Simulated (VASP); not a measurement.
Here is a VASP 6.6.1 calculation.

File run.py:

```python
from ase.calculators.vasp import Vasp
from ase.dft.bandgap import bandgap
from ase.spacegroup import crystal

atoms = crystal(
    ['Cu', 'Al', 'Al'],
    basis=[[0.6666666667, 0.3333333333, 0.16048787], [0.6666666667, 0.3333333333, 0.65007465], [0.0, 0.0, 0.0]],
    spacegroup=164,
    setting=1,
    cellpar=[4.09195164, 4.09195164, 4.9927787, 90.0, 90.0, 120.0],
    primitive_cell=True,
)
calc = Vasp(
    directory='calc',
    xc='pbe',
    pp='PBE',
    setups='recommended',
    prec='Accurate',
    encut=520,
    ediff=1e-07,
    ismear=0,
    sigma=0.05,
    lreal=False,
    lasph=True,
    nelm=60,
    algo='Normal',
    isif=2,
    lwave=False,
    lcharg=False,
    kpts=[8, 8, 6],
    gamma=True,
)
atoms.calc = calc

print('energy (eV):', atoms.get_potential_energy())
print('free energy (eV):', atoms.get_potential_energy(force_consistent=True))
print('forces (eV/A):')
print(atoms.get_forces())
print('stress (eV/A^3, Voigt):', atoms.get_stress())
print('Fermi level (eV):', calc.get_fermi_level())
gap, top, bottom = bandgap(calc)
print('band gap (eV):', gap, 'from (spin, k, band)', top, 'to', bottom)
```

Potentials or basis: VASP PAW PBE potentials, release 64 (Cu, Al).

Launch:

```sh
$ python run.py
```

Question: Estimate the band gap on the k mesh.

Answer: None (metal or under the smearing width).

Question: Predict the largest force.

Answer: 0.111 eV/Å.

Question: Estimate the pressure.

Answer: 4.0 GPa.

Stress tensor (GPa, compression positive):
```
4.08 0.00 0.00
0.00 4.08 0.00
0.00 0.00 3.97
```

Run time: the PBE single point behind this (5 atoms in its input) took 35 s of wall time on one MPI rank of Intel Xeon 6975P-C (Granite Rapids). The host was shared with other jobs.
